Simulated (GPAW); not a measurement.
# SiC (Moissanite 3C): single point with PBE

**Experimental background.**

“Insight into the structural, elastic and electronic properties of a new orthorhombic 6O-SiC polytype”, 2020, pmc:7200658 quotes, for a bulk crystal of SiC: band gap 2.4 eV (indirect).

SiC (Moissanite 3C):

```
Si C
1.0
     0.00000    2.17900    2.17900
     2.17900    0.00000    2.17900
     2.17900    2.17900    0.00000
Si C
1 1
Direct
  0.00000 0.00000 0.00000
  0.75000 0.75000 0.75000
```

```
Program             : GPAW 26.7.0
Task                : single point
Functional          : PBE
Potentials or basis : GPAW PAW data sets (gpaw-data 1.2.1)
Cutoff              : 800 eV
Basis               : pw
k mesh              : 10 × 10 × 10
Occupations         : gaussian, width 0.026 eV
Spin                : no spin polarisation
Maxiter             : 150
```

The pressure is 4.5 GPa and the band gap on the k mesh is 1.35 eV, indirect (least direct gap 4.54 eV).

Levels at points of the mesh, in eV from the valence-band top:
| k point | band 1 | band 2 | band 3 | band 4 | band 5 | band 6 | band 7 |
| --- | --- | --- | --- | --- | --- | --- | --- |
| (0.00, 0.00, 0.00) | -15.41 | 0.00 | 0.00 | 0.00 | 6.26 | 7.30 | 7.30 |
| (0.50, 0.50, 0.00) | -10.40 | -7.80 | -3.19 | -3.19 | 1.35 | 4.31 | 14.03 |
| (0.50, 0.50, 0.50) | -11.85 | -8.55 | -1.05 | -1.05 | 5.43 | 7.22 | 7.22 |

Wall time 9.6 s on 1 thread of Intel(R) Xeon(R) Platinum 8488C (Sapphire Rapids) (shared host), peak memory 0.15 GiB.

Measured gap of SiC: 2.4 eV (indirect; quoted in “Insight into the structural, elastic and electronic properties of a new orthorhombic 6O-SiC polytype”, 2020, pmc:7200658). This calculation gives 1.35 eV (-1.05 eV). The value is that of PBE on a finite k mesh, which can miss the band edges, without temperature or zero-point motion. Semilocal functionals fall short of measured gaps as a rule.
